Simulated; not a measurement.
# Y3CuSiS7: the cost of one run

Program: an electronic-structure code. Level of theory: DFT, PBE, plane-wave PAW, default files, scalar-relativistic, as far as a step names no other. These are calculated values, not measurements.

1 further run of the same task is left out (it didn't finish).

### Step 1. Starting point

It takes space group P6_3 (No. 173, hexagonal). The conventional cell has a = 9.926 Å, b = 9.926 Å, c = 5.707 Å, α = 90.00°, β = 90.00°, γ = 120.00°. Y (site symmetry 1) is surrounded by 8 S at 2.77 to 3.12 Å and 1 Cu at 3.12 Å. Si (site symmetry 3) has 4 S at 2.11 to 2.15 Å as nearest neighbours. Around Cu (site symmetry 3) lie 3 S at 2.24 Å. S (site symmetry 1) is surrounded by 1 Cu at 2.24 Å and 4 Y at 2.77 to 3.12 Å. S (site symmetry 1) has 1 Si at 2.15 Å and 3 Y at 2.80 to 3.00 Å as nearest neighbours. S (site symmetry 3) is surrounded by 1 Si at 2.11 Å and 3 Y at 2.98 Å.

As a file:

```
CELL_PARAMETERS angstrom
9.92602 0.00000 0.00000
-4.96301 8.59619 0.00000
0.00000 0.00000 5.70726
ATOMIC_POSITIONS crystal
Y 0.35697 0.22883 0.24323
Y 0.64303 0.77117 0.74323
Y 0.87186 0.64303 0.24323
Y 0.22883 0.87186 0.74323
Y 0.12814 0.35697 0.74323
Y 0.77117 0.12814 0.24323
Si 0.33333 0.66667 0.33088
Si 0.66667 0.33333 0.83088
Cu 0.00000 0.00000 0.20275
Cu 0.00000 0.00000 0.70275
S 0.16410 0.90656 0.21885
S 0.52302 0.10713 0.98085
S 0.66667 0.33333 0.46071
S 0.90656 0.74247 0.71885
S 0.89287 0.41588 0.98085
S 0.47698 0.89287 0.48085
S 0.10713 0.58412 0.48085
S 0.09344 0.25753 0.21885
S 0.74247 0.83590 0.21885
S 0.33333 0.66667 0.96071
S 0.41588 0.52302 0.48085
S 0.25753 0.16410 0.71885
S 0.58412 0.47698 0.98085
S 0.83590 0.09344 0.71885
```

### Step 2. Gradients at the starting positions

input.yaml

```yaml
crystal:
  lattice:
    - [9.9260240249, 0.0, 0.0]
    - [-4.9630120124, 8.5961889641, 0.0]
    - [0.0, 0.0, 5.707263]
  atoms:
    - { symbol: "Y", position: [0.35697499, 0.22883099, 0.243228] }
    - { symbol: "Y", position: [0.64302501, 0.77116901, 0.743228] }
    - { symbol: "Y", position: [0.871856, 0.64302501, 0.243228] }
    - { symbol: "Y", position: [0.22883099, 0.871856, 0.743228] }
    - { symbol: "Y", position: [0.128144, 0.35697499, 0.743228] }
    - { symbol: "Y", position: [0.77116901, 0.128144, 0.243228] }
    - { symbol: Si, position: [0.3333333333, 0.6666666667, 0.330881] }
    - { symbol: Si, position: [0.6666666667, 0.3333333333, 0.830881] }
    - { symbol: Cu, position: [0.0, 0.0, 0.202748] }
    - { symbol: Cu, position: [0.0, 0.0, 0.702748] }
    - { symbol: S, position: [0.16409699, 0.90656299, 0.218846] }
    - { symbol: S, position: [0.52301599, 0.10713199, 0.980848] }
    - { symbol: S, position: [0.6666666667, 0.3333333333, 0.460706] }
    - { symbol: S, position: [0.90656299, 0.742466, 0.718846] }
    - { symbol: S, position: [0.89286801, 0.415884, 0.980848] }
    - { symbol: S, position: [0.47698401, 0.89286801, 0.480848] }
    - { symbol: S, position: [0.10713199, 0.584116, 0.480848] }
    - { symbol: S, position: [0.09343701, 0.257534, 0.218846] }
    - { symbol: S, position: [0.742466, 0.83590301, 0.218846] }
    - { symbol: S, position: [0.3333333333, 0.6666666667, 0.960706] }
    - { symbol: S, position: [0.415884, 0.52301599, 0.480848] }
    - { symbol: S, position: [0.257534, 0.16409699, 0.718846] }
    - { symbol: S, position: [0.584116, 0.47698401, 0.980848] }
    - { symbol: S, position: [0.83590301, 0.09343701, 0.718846] }
kpoints:
  mp_grid: { grid: [3, 3, 4] }
scf:
  occupations: { method: fermi_dirac, width: 0.02 }
hamiltonian:
  xc: pbe
  pseudopotentials: { kind: paw }
output:
  forces: true
  stress: true
  populations: true
  efg:
    quadrupole_moments_barn: { Cu: -0.22, S: -0.0694 }
    contact_densities: true
```

Launch:

```sh
dft run input.yaml --threads 1 --pin off --max-ram 2560MiB --backend cpu --events-out ev --progress --plain --runs-dir out
```

**Question.** How long does this run take on 1 thread of an x86-64 CPU, shared host, and how much memory does it need?

About 60 s, with a peak of 1.1 GiB.
